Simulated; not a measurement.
Runs of the unnamed code on TaN. The structure is cubic, space group Fm-3m (No. 225). Conventional cell: a = 4.423 Å, b = 4.423 Å, c = 4.423 Å, α = 90.00°, β = 90.00°, γ = 90.00°. Ta (site symmetry m-3m) is surrounded by 6 N at 2.21 Å. Around N (site symmetry m-3m) lie 6 Ta at 2.21 Å. The cell comes from a database or a generator and needn't be the stable form of this composition.

```csv
task,level,cell,k mesh,cutoff (eV),smearing,basis error allowed,gap on the mesh (eV),pressure (GPa),V0 of scaled cells (Å³/atom),relaxed volume (Å³/atom),B0 (GPa)
single point,RPBE,the cell as VASP's run set it,10 × 10 × 10,355,gaussian 0.02 eV,0.001 eV/atom,none,(a),-,-,-
relaxation of cell and atoms,RPBE+D3(BJ),relaxed,10 × 10 × 10,-,fermi-dirac 0.05 eV,0.001 eV/atom,-,0.0,-,9.64,-
single point,PBE,as given,7 × 7 × 7,327,fermi-dirac 0.06 eV,0.002 eV/atom,none,-1.3,-,-,-
relaxation of cell and atoms,PBEsol,relaxed,10 × 10 × 10,-,fermi-dirac 0.05 eV,0.001 eV/atom,-,0.0,-,10.47,-
single point,PBE,as given,10 × 10 × 10,355,gaussian 0.017 eV,0.001 eV/atom,none,-1.2,-,-,-
equation of state,LDA,as given,10 × 10 × 10,-,fermi-dirac 0.05 eV,0.001 eV/atom,-,-,(c),-,374
equation of state,r2SCAN,as given,10 × 10 × 10,-,fermi-dirac 0.05 eV,0.001 eV/atom,-,-,(b),-,349
elastic constants,PBEsol,as given,7 × 7 × 7,380,fermi-dirac 0.05 eV,0.001 eV/atom,none,-10.7,-,-,-
single point,LDA,as given,10 × 10 × 10,355,gaussian 0.05 eV,0.001 eV/atom,none,-17.1,-,-,-
single point,PBE,as given,10 × 10 × 10,355,gaussian 0.021 eV,0.001 eV/atom,none,-1.2,-,-,-
```

Alike in all rows: potentials or basis all-electron LAPW, scalar-relativistic; no spin polarisation.

Question: Fill in the values left out.

Answer: (a) 3.4; (b) 10.62; (c) 10.27.

Caveats: the k mesh is thin for a metal, which can move the energy by tens of meV per atom (some runs); a metal's response needs a denser mesh (some runs); the cell is more than 3 GPa from zero pressure, which shifts response properties (some runs); the elastic tensor has a negative eigenvalue, so either the cell is unstable as it stands or the mesh is too thin (some runs); so large a pressure means that the cell lies far from this level's equilibrium, or that cutoff or potentials fall short (some runs).

A k mesh can miss the band edges, and the runs leave out spin-orbit coupling on Ta.

A gap of «none» marks a metal or a gap under the smearing width.

Cost: 10 timed runs behind this (inputs of 2 atoms) took 5.5 s to 2 min of wall time each (median 23 s), on one thread of Arm Neoverse V1 or Arm Neoverse V2. Among them: LDA single point, 9.5 s; PBE single point (3 runs), 5.5 to 11 s each; PBEsol cell relaxation, 35 s; RPBE+D3(BJ) cell relaxation, 42 s; LDA equation of state, 95 s; r2SCAN equation of state, 2 min. Each time covers all that its run computed. The hosts were shared, and the unnamed code was a development build.
